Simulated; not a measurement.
Runs of the program on Co. It takes space group P6_3/mmc (No. 194, hexagonal). The conventional cell has a = 2.471 Å, b = 2.471 Å, c = 8.088 Å, α = 90.00°, β = 90.00°, γ = 120.00°. Co (site symmetry -6m2) is surrounded by 12 Co at 2.47 Å. Around Co (site symmetry -3m) lie 12 Co at 2.47 Å.

| spin | fixed moment (μB) | k mesh | gap on the mesh (eV) | pressure (GPa) | moment (μB) |
| --- | --- | --- | --- | --- | --- |
| collinear, ferromagnetic start | 12.0 | 10 × 10 × 3 | - | 50.2 | 12.00 |
| collinear, ferromagnetic start | 16.0 | 10 × 10 × 3 | - | 117.3 | 16.00 |
| non-collinear, random start | - | 9 × 9 × 3 | none | 3.1 | 6.26 |
| collinear, ferromagnetic start | - | 12 × 12 × 4 | none | 4.7 | 6.61 |
| collinear, ferrimagnetic start | - | 12 × 12 × 4 | none | 4.7 | 6.61 |
| collinear, ferromagnetic start | 8.0 | 10 × 10 × 3 | - | 12.2 | 8.00 |
| collinear, ferromagnetic start | 10.0 | 10 × 10 × 3 | - | (a) | 10.00 |
| collinear, antiferromagnetic start | - | 12 × 12 × 4 | none | 4.7 | 6.61 |
| off | - | 12 × 12 × 4 | none | -8.3 | - |
| collinear, program default start | 0.0 | 10 × 10 × 3 | - | -8.3 | 0.00 |
| collinear, random start | - | 12 × 12 × 4 | none | 4.7 | 6.61 |
| collinear, ferromagnetic start | 6.0 | 10 × 10 × 3 | - | 2.3 | 6.00 |

Alike in all rows: task single point; level PBE; potentials or basis built-in PAW; cell as given; cutoff (eV) 420; smearing fermi-dirac 0.05 eV.

Question: Fill in the values left out.

Answer: (a) 27.5.

Caveats: the total moment is fixed, so each spin has its own Fermi level (some runs); the thresholds are loose for stress (some runs); the starting moments weren't kept (some runs); the pressure on the cell as given is tens of GPa (some runs).

A gap of «none» marks a metal or a gap under the smearing width.

Run times: 12 timed runs behind this (PBE single point; inputs of 4 atoms) took 2.2 to 94 s of wall time each (median 5.3 s), on 2 threads of Arm Neoverse V1. Launch command: `dft run input.yaml --threads 2 --pin off --max-ram 5632MiB --backend cpu --events-out ev --progress --plain --runs-dir out`. The hosts were shared, and the program was a development build.
